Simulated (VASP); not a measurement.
The system is Te2Pd.

```
CELL_PARAMETERS angstrom
4.03650 0.00000 0.00000
-2.01825 3.49571 0.00000
0.00000 0.00000 5.12620
ATOMIC_POSITIONS crystal
Te 0.33333 0.66667 0.25000
Te 0.66667 0.33333 0.75000
Pd 0.00000 0.00000 0.00000
```

| Quantity | Value |
| --- | --- |
| Program | VASP 6.6.1 |
| Task | relaxation of cell and atoms |
| Functional | PBEsol |
| Dispersion | D3(BJ) |
| Potentials or basis | VASP PAW PBE potentials, release 64 (Te, Pd) |
| Cutoff | 520 eV |
| k mesh | 18 × 18 × 12 |
| Occupations | gaussian, width 0.1 eV |
| Spin | no spin polarisation |

At the start: pressure -1.0 GPa; volume 24.11 Å³/atom.

**Question.** How do energy, volume and symmetry change on relaxing?

**Answer.** Over 16 steps the energy falls by 38.4 meV/atom and the volume is 22.75 Å³/atom (-5.7 %); space group P-3m1 (No. 164, to 0.05 Å).

Step by step:
```
step  energy change (eV)  largest force (eV/Å)  pressure (GPa)  volume (Å³)
   1              0.0000                0.7255           -1.03        72.33
   2             -0.0542                0.6008           -0.32        70.72
   3             -0.0930                0.0362            3.31        66.07
   4             -0.1040                0.2948            1.70        67.76
   5             -0.0901                0.3453           -3.08        70.01
   6             -0.1140                0.0316           -0.29        68.62
   7             -0.1149                0.0042           -0.10        68.33
   8             -0.1150                0.0157           -0.04        68.24
   9             -0.1150                0.0172           -0.03        68.23
  10             -0.1150                0.0016            0.06        68.20
  11             -0.1150                0.0014            0.07        68.19
  12             -0.1151                0.0017           -0.01        68.25
  13             -0.1151                0.0017           -0.01        68.25
  14             -0.1151                0.0020            0.00        68.24
  15             -0.1151                0.0024            0.01        68.24
  16             -0.1151                0.0007           -0.01        68.24
```

Final structure:
```
CELL_PARAMETERS angstrom
3.99491 0.00000 0.00000
-1.99746 3.45970 0.00000
0.00000 0.00000 4.93739
ATOMIC_POSITIONS crystal
Te 0.33333 0.66667 0.27401
Te 0.66667 0.33333 0.72599
Pd 0.00000 0.00000 0.00000
```

Caveat: the PAW data sets were made with another functional, which shifts forces and pressure a little; pairwise dispersion overbinds metals, which lowers pressure and volume.

Time and hardware: the PBEsol+D3(BJ) cell relaxation behind this (3 atoms in its input) needed 33 min of wall time on one MPI rank of Intel Xeon Platinum 8488C (Sapphire Rapids). The command was `mpirun -np 1 vasp_std > vasp.out`. The host was shared, so the time is rough.
